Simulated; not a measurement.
## TiGa$_{3}$: enthalpy against pressure

TiGa$_{3}$, I4/mmm, a = 3.761 Å, c = 8.732 Å. The structure is a COD entry; whether it is the stable form wasn't checked. The program: r2SCAN, PAW, 500 eV, Γ-centred 16×16×16 mesh on 4 atoms, Gaussian smearing 0.10 eV; no spin polarisation. Cell and atoms are relaxed at each pressure, and no other structure is tried, so the rows at high pressure may lie past a change of phase. y is the enthalpy over the state at zero pressure; there V0 = 15.444 Å³/atom. The pressures are the targets, met within 0.03 GPa.

```
P (GPa) y (eV/atom)
   -1.0      -0.0968
    0.0       0.0000
    1.0       0.0960
    4.0       0.3791
   12.0       1.1043
   25.0       2.2117
   50.0            ?
   90.0       6.9984
```

Problem. Fit y = c1 P + c2 P² + c3 P³ to the other rows, say what c1 and c2 mean, and predict the missing value.

Solution. Least squares on the rows shown. y = 0.095867 P − 0.00033278 P² + 1.4622×10⁻⁶ P³. Since dH/dP = V, c1 is V0: 0.095867 eV/GPa × 160.2 = 15.358 Å³ against 15.444; c2 = −V0/(2B0) gives B0 = 144 GPa, where a Birch–Murnaghan fit to the volumes of the same runs (not shown) gives 112 GPa: a cubic over this range folds the higher terms into c2. Above P = −c2/(3 c3) = 76 GPa the cubic's slope, the volume, would rise with pressure, so the form fails there. At P = 50.0 the fit asked for gives 4.1442 eV/atom. The run gave 4.1701 eV/atom, so the fit is 0.0259 eV/atom too low, 0.37 % of the span of the series, against an rms of 0.0006 eV/atom on the fitted rows. With a term in P⁴ added, a fit to the same known rows predicts 4.1920 eV/atom, which misses by about as much or more on the other side: the known rows don't fix the higher terms.

The mesh isn't the same in all rows (16×16×16, 18×18×18).

Cost: 8 of the runs behind this (inputs of 4 atoms) needed 2.4 to 3.7 min of wall time each (median 3.4 min), on one thread of Intel Xeon 6975P-C (Granite Rapids) or virtual AMD Turin (Zen 5). For example: r2SCAN cell relaxation, 3.7 min. Launch command: `dft run input.yaml --threads 1 --pin off --max-ram 2560MiB --backend cpu --events-out ev --progress --plain --runs-dir out`. The hosts were shared, so the times are rough. The program was a development build.
